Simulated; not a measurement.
CaBr2 (P4_2/mnm) from a database structure at its r2SCAN geometry, run at 4 levels of theory. Calculated for a static, non-magnetic cell.

The LDA input:
```yaml
crystal:
  lattice:
    - [6.8104047949, 0.0, 0.0]
    - [0.0, 6.8104047949, 0.0]
    - [0.0, 0.0, 4.3585343605]
  atoms:
    - { symbol: Ca, position: [0.0, 0.0, 0.0] }
    - { symbol: Ca, position: [0.5, 0.5, 0.5] }
    - { symbol: Br, position: [0.8018890989, 0.1981109011, 0.5] }
    - { symbol: Br, position: [0.6981109011, 0.6981109011, 0.0] }
    - { symbol: Br, position: [0.3018890989, 0.3018890989, 0.0] }
    - { symbol: Br, position: [0.1981109011, 0.8018890989, 0.5] }
kpoints:
  mp_grid: { grid: [4, 4, 6] }
  band_path:
    path:
      - [0.0, 0.0, 0.0]
      - [0.0, 0.5, 0.0]
      - [0.5, 0.5, 0.0]
      - [0.0, 0.0, 0.5]
      - [0.0, 0.5, 0.5]
      - [0.5, 0.5, 0.5]
    npoints: 1
hamiltonian:
  xc: lda
scf:
  occupations: { method: fixed }
  n_extra_bands: 5
output:
  forces: true
  stress: true
  eigenvalues: true
```

Main results, then, where recorded, the levels near the gap in eV from the Fermi energy (columns number the bands from 0), one row a point of the path (Γ, X, M, Z, R, A):
```
Crystal: 6 atoms, lattice volume = 202.156 Å³
Symmetry: 16 space group operations
Space group: P42/mnm (ITA 136)
```
```
Basis set: ecut = 420 eV, 3995 PW (Γ)
k-points: 24 of 96
SCF converged after 6 iterations
Free energy (F): -14332.755269 eV
Fermi energy:    1.784522 eV
--- Forces (eV/Å), atoms counted from 1 ---
  atom   1  Ca      0.00000      0.00000      0.00000
  atom   2  Ca      0.00000      0.00000      0.00000
  atom   3  Br      0.05855    -0.05855      0.00000
  atom   4  Br    -0.05855    -0.05855      0.00000
  atom   5  Br      0.05855      0.05855      0.00000
  atom   6  Br    -0.05855      0.05855      0.00000
--- Stress (GPa, compression-positive) ---
       -2.256613       0.000000       0.000000
        0.000000      -2.256613       0.000000
        0.000000       0.000000      -2.522232
  P = ⅓ Tr σ = -2.3452 GPa (-23.452 kbar)
```
```tsv
band_21	band_22	band_23	band_24	band_25	band_26
-0.276	-0.276	0.000	4.165	4.203	4.664
-0.868	-0.365	-0.365	4.621	4.621	5.365
-0.783	-0.742	-0.742	4.505	4.505	5.210
-0.945	-0.768	-0.768	5.254	5.254	5.322
-0.777	-0.573	-0.573	4.549	4.549	5.559
-0.579	-0.411	-0.411	5.048	5.048	5.057
```

LDA gives a direct gap of 4.16 eV at Γ.

r2SCAN. Against the first input these blocks differ (the band path and keys that only write files left aside):
```yaml
hamiltonian:
  xc: r2scan
```

```
Basis set: ecut = 500 eV, 5119 PW (Γ)
k-points: 24 of 96
SCF converged after 6 iterations
Free energy (F): -14828.598143 eV
Fermi energy:    1.673926 eV
--- Forces (eV/Å), atoms counted from 1 ---
  atom   1  Ca      0.00000      0.00000      0.00000
  atom   2  Ca      0.00000      0.00000      0.00000
  atom   3  Br      0.00112    -0.00112      0.00000
  atom   4  Br    -0.00112    -0.00112      0.00000
  atom   5  Br      0.00112      0.00112      0.00000
  atom   6  Br    -0.00112      0.00112      0.00000
--- Stress (GPa, compression-positive) ---
       -0.004534       0.000000       0.000000
        0.000000      -0.004534       0.000000
        0.000000       0.000000       0.007701
  P = ⅓ Tr σ = -0.0005 GPa (-0.005 kbar)
```
```tsv
band_21	band_22	band_23	band_24	band_25	band_26
-0.286	-0.286	0.000	4.996	5.262	5.478
-0.873	-0.356	-0.356	5.426	5.426	6.230
-0.762	-0.736	-0.736	5.290	5.290	6.009
-0.918	-0.755	-0.755	6.046	6.046	6.105
-0.753	-0.573	-0.573	5.347	5.347	6.357
-0.577	-0.413	-0.413	5.847	5.847	5.850
```

The r2SCAN gap is direct at Γ: 5.00 eV. The mean stress is close to zero (0.00 GPa).

HSE06. Against the first input these blocks differ (the band path and keys that only write files left aside):
```yaml
kpoints:
  mp_grid: { grid: [2, 2, 4] }
hamiltonian:
  xc: hse06
```

```
Basis set: ecut = 420 eV, 3995 PW (Γ)
k-points: 9 of 16
Exchange kernel: α = 0.2500, screened, ω = 0.2079 Å⁻¹, Wigner–Seitz truncation, v(0) = 1021.3455 eV·Å³, q-mesh 2×2×4
hybrid outer 1: dexx = +1.892e-2 eV, tail = 4.52e-5 eV
hybrid outer 2: dexx = +8.937e-7 eV, tail = 1.71e-8 eV, Δε = 1.07e-3 eV, ΔF = 7.57e-4 eV/Å
hybrid SCF converged: 2 outer / 11 inner (+2 warm-up)
Free energy (F): -14788.418718 eV
Fermi energy:    1.226408 eV
--- Forces (eV/Å), atoms counted from 1 ---
  atom   1  Ca      0.00000      0.00000      0.00000
  atom   2  Ca      0.00000      0.00000      0.00000
  atom   3  Br      0.01765    -0.01765      0.00000
  atom   4  Br    -0.01765    -0.01765      0.00000
  atom   5  Br      0.01765      0.01765      0.00000
  atom   6  Br    -0.01765      0.01765      0.00000
--- Stress (GPa, compression-positive) ---
        0.357143       0.000000       0.000000
        0.000000       0.357143       0.000000
        0.000000       0.000000       0.429552
  P = ⅓ Tr σ = 0.3813 GPa (3.813 kbar)
```
```tsv
band_21	band_22	band_23	band_24	band_25	band_26
-0.274	-0.274	0.000	5.746	5.820	6.374
-0.880	-0.369	-0.369	6.304	6.304	7.064
-0.798	-0.746	-0.746	6.192	6.192	7.032
-0.958	-0.796	-0.796	7.040	7.040	7.077
-0.781	-0.598	-0.598	6.219	6.219	7.364
-0.607	-0.422	-0.422	6.780	6.780	6.810
```

With HSE06 the gap is 5.75 eV and direct, at Γ. The mean stress, +0.4 GPa, is small, and the program warns that its thresholds are loose for a hybrid's stress.

**Question.** In the first input these blocks are replaced (the band path and keys that only write files left aside):
```yaml
kpoints:
  mp_grid: { grid: [2, 2, 4] }
hamiltonian:
  xc: hf
```
What comes out?

**Answer.**
```
Basis set: ecut = 420 eV, 3995 PW (Γ)
k-points: 9 of 16
hybrid outer 1: dexx = +1.036e0 eV, tail = 1.08e-2 eV
hybrid outer 2: dexx = +5.218e-4 eV, tail = 6.34e-5 eV, Δε = 1.87e-2 eV, ΔF = 1.27e-2 eV/Å
hybrid outer 3: dexx = +6.072e-6 eV, tail = 4.91e-7 eV, Δε = 2.06e-3 eV, ΔF = 9.02e-6 eV/Å
hybrid outer 4: dexx = +3.181e-8 eV, tail = 1.16e-8 eV, Δε = 8.61e-5 eV, ΔF = 5.67e-5 eV/Å
hybrid SCF converged: 4 outer / 17 inner (+3 warm-up)
Free energy (F): -14588.754805 eV
Fermi energy:    -1.663933 eV
--- Forces (eV/Å), atoms counted from 1 ---
  atom   1  Ca      0.00000      0.00000      0.00000
  atom   2  Ca      0.00000      0.00000      0.00000
  atom   3  Br    -0.05537      0.05537      0.00000
  atom   4  Br      0.05537      0.05537      0.00000
  atom   5  Br    -0.05537    -0.05537      0.00000
  atom   6  Br      0.05537    -0.05537      0.00000
--- Stress (GPa, compression-positive) ---
        3.151247       0.000000       0.000000
        0.000000       3.151247       0.000000
        0.000000       0.000000       3.712388
  P = ⅓ Tr σ = 3.3383 GPa (33.383 kbar)
```
```tsv
band_21	band_22	band_23	band_24	band_25	band_26
-0.285	-0.285	0.000	12.373	12.885	13.947
-0.966	-0.427	-0.427	13.499	13.499	14.135
-0.962	-0.844	-0.844	13.610	13.610	14.530
-1.175	-0.969	-0.969	14.689	14.689	14.741
-0.898	-0.740	-0.740	13.484	13.484	15.074
-0.759	-0.492	-0.492	14.287	14.287	14.361
```
The Hartree-Fock gap is direct at Γ: 12.37 eV. With the atoms held, the mean pressure is +3.3 GPa (compression positive). (The program warns that its thresholds are loose for a hybrid's stress.)

Small level splittings and stresses of the hybrids carry the error of their coarser meshes.

Totals of different functionals can't be compared.

The runs are scalar-relativistic, without spin-orbit coupling.

Run times: 7 timed runs behind this (inputs of 6 atoms) needed 2.9 to 46 s of wall time each (median 9.2 s), on 4 threads of Arm Neoverse V2. Among them: LDA single point, 2.9 s; r2SCAN single point, 6.1 s; r2SCAN relaxation, 22 s; HSE06 single point, 35 s. Launch command: `dft run input.yaml --threads 4 --pin off --max-ram 5529MiB --backend cpu --events-out ev --progress --plain --runs-dir out`. Each time covers all that its run computed. The hosts were shared with other jobs. The program was a development build.
